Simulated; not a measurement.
# Defect calculation, host Te3As2

Method: DFT PBEsol, scalar-relativistic, plane waves, PAW. Settings: 420 eV cutoff, 2×2×2 k-mesh, shifted by half a step, Gaussian smearing of 0.02 eV, collinear spin.

Host crystal, relaxed:

```
CELL_PARAMETERS angstrom
7.07092 -2.01272 -0.06306
7.07092 2.01272 -0.06306
-0.95456 0.00000 9.69512
ATOMIC_POSITIONS crystal
Te 0.02938 0.02938 0.28551
Te 0.97062 0.97062 0.71449
Te 0.78165 0.78165 0.34071
Te 0.21835 0.21835 0.65929
Te 0.37661 0.37661 0.03810
Te 0.62339 0.62339 0.96190
As 0.20048 0.20048 0.14151
As 0.79952 0.79952 0.85849
As 0.61544 0.61544 0.44782
As 0.38456 0.38456 0.55218
```

Supercell of 30 atoms, rows in host cell vectors: -1 2 0; 2 -1 0; 0 0 -1. Atoms relax at the host's cell from a start displaced at random by 0.05 Å near the defect, so other minima may exist. The cell is small, so energies carry finite-size errors of tenths of an eV. The host's Kohn–Sham gap is 0.22 eV. Atoms are taken from and returned to the elements' standard states.

Spin-orbit coupling is left out, which matters for the bands and energies of heavy elements.

The defect is a foreign atom on a Te site at (0.029, 0.029, 0.286) of the host cell.

```tsv
charge	E_f at the valence band top (eV)	moment (μB)	largest move (Å)	atoms near the site
0	2.32	2.00	1.22	2 As at 2.41 Å, 1 As at 2.48 Å, 2 Te at 2.69 Å, 2 Te at 3.36 Å
```

Q: Which element is it? Judge by the nearest distance in charge 0 and covalent radii.
A. Fe
B. Ti
C. Sc
D. Cd
E. C

A: A. The nearest neighbour is As at 2.41 Å, and the summed covalent radii with As are 1.95 Å for C, 2.63 Å for Cd, 2.51 Å for Fe, 2.89 Å for Sc, 2.79 Å for Ti, so Fe fits best. Bonds can miss such sums by a tenth of an ångström or more.

Time and hardware: 5 of the runs behind this took 3.1 s to 24 min of wall time each (median 6.3 s), on 4 threads of AMD EPYC 9R45 (Zen 5) or Intel Xeon Platinum 8488C (Sapphire Rapids), where recorded. Among them: PBEsol single point, 8.1 s; PBEsol relaxation, 24 min. Launch command of the longest: `dft run input.yaml --threads 4 --pin off --max-ram 10240MiB --backend cpu --events-out ev --progress --plain --runs-dir out`. Each time covers all that its run computed. Some machines were shared, so the times are rough. The program was a development build.
